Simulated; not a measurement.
CdInGaS4:

```
In Cd Ga S
1.0
     3.91500    0.00000    0.00000
    -1.95750    3.39049    0.00000
     0.00000    0.00000   12.72500
In Cd Ga S
1 1 1 4
Direct
  0.33333 0.66667 0.80400
  0.00000 0.00000 0.53700
  0.33333 0.66667 0.28600
  0.33333 0.66667 0.61100
  0.66667 0.33333 0.92300
  0.33333 0.66667 0.10200
  0.00000 0.00000 0.34200
```

* Program: an electronic-structure code
* Task: single point
* Functional: PBE
* Potentials or basis: built-in PAW
* Cutoff: 420 eV (not typed: the program's choice for these potentials)
* k mesh: 8 × 8 × 2
* Occupations: fermi-dirac, width 0.05 eV
* Spin: no spin polarisation

On this cell: pressure 2.1 GPa; largest force 3.104 eV/Å; band gap on the k mesh none (metal or under the smearing width).

The same run follows on a disturbed copy (atoms moved at random, drawn with an rms of 0.05 Å):

```xyz
7
Lattice="3.9150 0.0000 0.0000 -1.9575 3.3905 0.0000 0.0000 0.0000 12.7250" Properties=species:S:1:pos:R:3 pbc="T T T"
In   -0.0509    2.3076   10.2336
Cd   -0.0050   -0.0164    6.8510
Ga    0.0199    2.2895    3.6581
S     0.0256    2.2369    7.7595
S     1.9930    1.1572   11.7999
S     0.0338    2.3261    1.2984
S    -0.0353   -0.0025    4.3258
```

Q: What changes?

A: The energy (extrapolated to zero smearing) moves by +29.5 meV/atom; pressure 2.1 GPa; largest force 3.202 eV/Å; band gap on the k mesh none (metal or under the smearing width).

Forces on the atoms (eV/Å):
```
In   0.109 -0.003  3.098
Cd   0.225 -0.045 -0.573
Ga  -0.303 -0.158 -3.184
S   -0.226  0.038  0.027
S   -0.114  0.004 -1.993
S   -0.007 -0.014  1.611
S    0.316  0.177  1.013
```

Stress tensor (GPa, compression positive):
```
 4.39  0.73 -0.29
 0.73  4.17  0.29
-0.29  0.29 -2.23
```

Caveats: forces of over 1 eV/Å show positions far from the minimum, so gaps and moduli don't describe the material at rest (some runs).

Cost: of two timed runs behind this (PBE single point; inputs of 7 atoms), the shorter took 8.4 s of wall time and the longer 14 s, on 4 threads of AMD EPYC 7R43 (Zen 3). Launch command: `dft run input.yaml --threads 4 --pin off --max-ram 10240MiB --backend cpu --events-out ev --progress --plain --runs-dir out`. The hosts were shared, so the times are rough. The program was a development build.
